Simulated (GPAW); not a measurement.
Write an ASE script for GPAW 26.7.0 that does the following.

```
Task                : equation of state
Functional          : PBE
Potentials or basis : PAW data sets generated in the run's folder for this functional
Cutoff              : 600 eV
Basis               : pw
k mesh              : 6 × 6 × 6
Occupations         : fermi-dirac, width 0.05 eV
Spin                : no spin polarisation
Maxiter             : 150
Eos scales          : [0.94, 0.96, 0.98, 1.0, 1.02, 1.04, 1.06]
```

The structure of RbBr lies in POSCAR:

```
RbBr
1.0
    0.0000000000      3.4270000000      3.4270000000
    3.4270000000      0.0000000000      3.4270000000
    3.4270000000      3.4270000000      0.0000000000
Rb Br
1 1
Direct
    0.0000000000      0.0000000000      0.0000000000
    0.5000000000      0.5000000000      0.5000000000
```

One way to write it, as run:

run.py

```python
from ase.eos import EquationOfState
from ase.io import Trajectory, read
from ase.units import GPa
from gpaw import GPAW, PW, setup_paths

setup_paths.insert(0, '.')

atoms = read('POSCAR')

traj = Trajectory('eos.traj', 'w')
volumes, energies = [], []
for x in [0.94, 0.96, 0.98, 1.0, 1.02, 1.04, 1.06]:
    a = atoms.copy()
    a.set_cell(atoms.cell * x**(1 / 3), scale_atoms=True)
    calc = GPAW(mode=PW(600),
                xc='PBE',
                kpts={'size': (6, 6, 6), 'gamma': True},
                occupations={'name': 'fermi-dirac', 'width': 0.05},
                nbands=16,
                convergence={'density': 1e-05, 'energy': 1e-05},
                maxiter=150,
                txt=f'eos-{x:.2f}.txt')
    a.calc = calc
    energies.append(a.get_potential_energy(force_consistent=True))
    volumes.append(a.get_volume())
    p = -a.get_stress()[:3].mean() / GPa
    calc.write(f'eos-{x:.2f}.gpw')
    traj.write(a)
    print(f'{x:.2f} {volumes[-1]:10.4f} A^3 {energies[-1]:14.6f} eV {p:9.3f} GPa', flush=True)

v0, e0, B = EquationOfState(volumes, energies, eos='birchmurnaghan').fit()
print(f'V0 = {v0:.4f} A^3, E0 = {e0:.6f} eV, B0 = {B / GPa:.2f} GPa')
```

Potentials or basis: PAW data sets generated in the run's folder for this functional, pw.

Launch:

```bash
$ gpaw-setup -f PBE Br Rb
$ OMP_NUM_THREADS=1 python run.py
```

Results of the run:

| Item | Value |
| --- | --- |
| Equilibrium volume | 43.27 Å³/atom (rough: see the caveat) |
| Bulk modulus | 12.0 GPa (rough) |

Caveat: the minimum lies near or beyond the end of the volumes run.

Wall time 82 s on 1 thread of Arm Neoverse V2 (shared host), peak memory 0.23 GiB.
